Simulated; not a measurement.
Level of theory: DFT PBE, scalar-relativistic, plane waves, PAW. Settings: cutoff 420 eV, Γ-centred meshes spaced at most about 0.3 Å⁻¹, and about 0.25 Å⁻¹ or finer for metals (2π included), Gaussian smearing. No spin polarisation.

All energies are static (0 K, no zero-point motion).

Two forms of Cu₃Pt were relaxed alike.

A.

```xyz
4
Lattice="0.0000 2.9645 2.9645 2.9645 0.0000 2.9645 2.9645 2.9645 0.0000" Properties=species:S:1:pos:R:3 pbc="T T T"
Cu    2.9645    2.9645    2.9645
Cu    1.4823    1.4823    1.4823
Cu    4.4468    4.4468    4.4468
Pt    0.0000    0.0000    0.0000
```

B.

```xyz
8
Lattice="4.7369 0.0000 0.0000 0.0000 4.7369 0.0000 0.0000 0.0000 4.7369" Properties=species:S:1:pos:R:3 pbc="T T T"
Cu    0.0000    2.3684    1.1842
Cu    0.0000    2.3684    3.5527
Cu    1.1842    0.0000    2.3684
Cu    3.5527    0.0000    2.3684
Cu    2.3684    3.5527    0.0000
Cu    2.3684    1.1842    0.0000
Pt    0.0000    0.0000    0.0000
Pt    2.3684    2.3684    2.3684
```

Question: Which is lower in energy, and by how much?

Answer: A is lower, by 54 meV/atom. A has the BiF3 (D0_3) type, space group Fm-3m (No. 225), 13.0 Å³/atom and no gap on its mesh; B has the A15 type, space group Pm-3n (No. 223), 13.3 Å³/atom and no gap. Counting all near atoms (those within 1.25 times the shortest distance at each site; a plus sign parts nearer from farther groups), A has Cu 8+6, Pt 8+6 and B has Cu 2+12, Pt 12. Both come from invented guesses. The lowest form computed isn't among them: it has the Cu3Au (L1_2) type, space group Pm-3m (No. 221), 12.9 Å³/atom, is reached from a cell as deposited in COD and lies 56 meV/atom below the best shown.

These runs have no spin–orbit coupling, which can matter for Pt. Cells relaxed within their symmetry can be saddle points. Some candidate types were left out of the draw beforehand, so a known form may be missing.
